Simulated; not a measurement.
## What strain does to LuCuS2 (P3m1)

LuCuS2 (P3m1) from a database of computed structures, relaxed with r2SCAN in a PAW code. The symmetry is P3m1 (No. 156, trigonal); conventional cell a = 3.839 Å, c = 6.069 Å, 19.37 Å³ an atom. Lu is surrounded by 6 S at 2.62–2.75 Å; Cu is surrounded by 4 S at 2.28–2.35 Å; S is surrounded by 1 Cu at 2.28 Å and 3 Lu at 2.62 Å; S is surrounded by 3 Cu at 2.35 Å and 3 Lu at 2.75 Å.

The axes x, y and z are those of this cell:
```xyz
4
Lattice="3.8392 0.0000 0.0000 -1.9196 3.3249 0.0000 0.0000 0.0000 6.0694" Properties=species:S:1:pos:R:3 pbc="T T T"
Lu    0.0000    2.2166    0.0198
Cu    1.9196    1.1083    2.4077
S     1.9196    1.1083    4.6904
S     0.0000    0.0000    1.6402
```

Unstrained: PBE gives an indirect gap of 1.355 eV, from Γ to L; the least direct gap is 1.825 eV at Γ. r2SCAN gives an indirect gap of 1.625 eV, from Γ to L; the least direct gap is 2.303 eV at Γ. With HSE06 the valence top lies at Γ and the conduction bottom at L, 2.412 eV higher; the smallest vertical gap, at Γ, is 3.134 eV. Meshes: PBE 12×12×4, r2SCAN 12×12×4, HSE06 6×6×4. Strains are changes of length per length. After each strain the atoms were relaxed again with r2SCAN in this cell and within any symmetry left, so distortions that break it or need a larger cell weren't tested; points keep the names that they have in the unstrained zone. Spin-unpolarised throughout; all numbers are computed.

Changes of the least gap in eV (an overlap counts as a negative gap):
```tsv
strain	volume change (%)	space group	PBE	r2SCAN	HSE06	energy rise, r2SCAN (meV/atom)
biaxial +3.45 % in x and y, z held	+7.0	P3m1	+0.143	+0.237	+0.246	27.0
isotropic +5.6 % on every length	+17.8	P3m1	-0.035	+0.175	+0.280	117.8
uniaxial +2.16 % along z	+2.2	P3m1	-0.021	-0.023	-0.012	4.1
epitaxial -4.06 % in the xy plane, free normal strain +2.77 %	-5.4	P3m1	-0.415	-0.421	-0.482	37.6
```

Biaxial +3.45 % in x and y, z held. PBE: the gap goes from 1.355 to 1.497 eV (+0.143 eV); it turns from indirect (Γ → L) to direct (Γ). HSE06: the gap goes from 2.412 to 2.658 eV (+0.246 eV); the edges move from Γ → L to Γ → M; with r2SCAN the top three valence levels at Γ, grouped 2+1 from the top over 162 meV, become 2+1 over 79 meV. Stress change with r2SCAN, compression positive: xx -5.97, yy -5.97, zz -2.76 GPa.

Isotropic +5.6 % on every length. HSE06: the gap goes from 2.412 to 2.692 eV (+0.280 eV); it turns from indirect (Γ → L) to direct (Γ); with r2SCAN the top three valence levels at Γ, grouped 2+1 from the top over 162 meV, become 2+1 over 88 meV. Stress change with r2SCAN, compression positive: xx -9.52, yy -9.52, zz -9.10 GPa.

Uniaxial +2.16 % along z, other directions held. HSE06: the gap goes from 2.412 to 2.400 eV (-0.012 eV); with r2SCAN the top three valence levels at Γ, grouped 2+1 from the top over 162 meV, become 2+1 over 195 meV. Stress change with r2SCAN, compression positive: xx -0.95, yy -0.95, zz -3.14 GPa.

Epitaxial -4.06 % in the xy plane, free normal strain +2.77 %. HSE06: the gap goes from 2.412 to 1.930 eV (-0.482 eV); with r2SCAN the top three valence levels at Γ, grouped 2+1 from the top over 162 meV, become 2+1 over 333 meV. Stress change with r2SCAN, compression positive: xx +8.08, yy +8.08, zz -0.02 GPa.

Spin-orbit coupling is left out.

The meshes of the hybrids are coarse, so their gaps aren't converged to the digits shown.

The splittings at Γ are without spin-orbit coupling, which regroups them where it is of like size.

Wall-clock times with 4 atoms in the input: PBE single point (5 runs), 7.8 to 8.7 s each; r2SCAN single point (5 runs), 14 to 22 s each; HSE06 single point (5 runs), 2 to 2.4 min each. They ran on 4 threads of Arm Neoverse V1. Launch command: `dft run input.yaml --threads 4 --pin off --max-ram 4608MiB --backend cpu --events-out ev --progress --plain --runs-dir out`. Each time covers all that its run computed. The hosts were shared, and the program was a development build.
